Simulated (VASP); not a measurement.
## CuPd under changes of volume

One of the cells (13.126 Å³/atom); the others are scaled copies at fixed shape and fractional positions:

```xyz
2
Lattice="1.3394 0.7733 4.2239 -1.3394 0.7733 4.2239 0.0000 -1.5466 4.2239" Properties=species:S:1:pos:R:3 pbc="T T T"
Pd    0.0000    0.0000    6.3359
Cu    0.0000    0.0000    0.0000
```

The cell comes from a database or a generator and needn't be the stable form of this composition.

* Program: VASP 6.6.1
* Functional: PBEsol
* Potentials or basis: VASP PAW PBE potentials, release 64 (Pd, Cu)
* Cutoff: 520 eV
* k mesh: 10 × 10 × 10
* Occupations: fermi-dirac, width 0.05 eV
* Spin: no spin polarisation

```csv
volume (Å³/atom),energy over the lowest point (meV/atom),pressure (GPa)
12.601,13.31,8.6
12.863,3.22,3.9
13.126,0.00,-0.1
13.388,2.81,-3.6
13.651,?,?
```

Q: What does the run at 13.651 Å³/atom give?

A: Energy over the lowest point 10.91 meV/atom; pressure -6.7 GPa.

Worked out: A Birch-Murnaghan fit of order 2 (a polynomial in V^(-2/3)) to the other rows has its minimum at 13.13 Å³/atom with B0 = V·E''(V) = 187 GPa at fixed shape and positions, which overstates the stiffness. It gives 11.25 meV/atom at 13.651 Å³/atom, against the run's 10.91, and -dE/dV = -6.7 GPa, against -6.7.

Energies are extrapolated to zero smearing.

Caveats: the PAW data sets were made with another functional, which shifts forces and pressure a little.

Timing: 5 timed runs behind this (PBEsol equation of state; inputs of 2 atoms) took 38 to 40 s of wall time each (median 39 s), on one MPI rank of Intel Xeon 6975P-C (Granite Rapids). Launch command: `mpirun -np 1 vasp_std > vasp.out`. The hosts were shared with other jobs.
